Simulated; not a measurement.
The system is InGaAs2.

```
CELL_PARAMETERS angstrom
2.11442 1.22076 6.90051
-2.11442 1.22076 6.90051
0.00000 -2.44152 6.90051
ATOMIC_POSITIONS crystal
In 0.62486 0.62486 0.62486
As 0.49560 0.49560 0.49560
As 0.00475 0.00475 0.00475
Ga 0.12479 0.12479 0.12479
```

The cell comes from a database or a generator and needn't be the stable form of this composition.

```yaml
Program: an electronic-structure code
Task: relaxation of cell and atoms
Functional: PBEsol
Potentials_or_basis: built-in PAW
Cutoff: "420 eV (not typed: the program's choice for these potentials)"
k_mesh: 7 × 7 × 7
Occupations: fermi-dirac, width 0.05 eV
Spin: no spin polarisation
```

At the start: volume 26.72 Å³/atom.

Question: Where does the relaxation end?

Answer: It ends after 5 steps and the volume is 25.43 Å³/atom (-4.8 %); space group R3m (No. 160, to 0.05 Å).

The path:
```tsv
step	energy change (eV)	largest force (eV/Å)	volume (Å³)
1	0.0000	0.0360	106.87
2	-0.0416	0.2123	100.64
3	-0.0464	0.0664	101.71
4	-0.0468	0.0044	101.71
5	-0.0458	0.0045	101.71
```

Final structure:
```cif
data_structure
_symmetry_space_group_name_H-M 'P 1'
_symmetry_Int_Tables_number 1
_cell_length_a 7.2157
_cell_length_b 7.2157
_cell_length_c 7.2157
_cell_angle_alpha 33.460
_cell_angle_beta 33.460
_cell_angle_gamma 33.460
_cell_volume 101.71
loop_
_atom_site_label
_atom_site_type_symbol
_atom_site_fract_x
_atom_site_fract_y
_atom_site_fract_z
_atom_site_occupancy
In1 In 0.62436 0.62436 0.62436 1
As1 As 0.49537 0.49537 0.49537 1
As2 As 0.00524 0.00524 0.00524 1
Ga1 Ga 0.12503 0.12503 0.12503 1
```

Caveat: the plane-wave basis is chosen anew once the cell has moved, so the energies of steps on either side of that aren't comparable; the PAW data sets come from PBE, with cores solved anew for the run's functional, which leaves a small shift of forces and pressure.

Timing: the PBEsol cell relaxation behind this (4 atoms in its input) took 57 s (wall time) on 2 threads of Arm Neoverse V1, with a peak memory of 0.47 GiB. The command was `dft run input.yaml --threads 2 --pin off --max-ram 5632MiB --backend cpu --events-out ev --progress --plain --runs-dir out`. The host was shared, and the program was a development build.
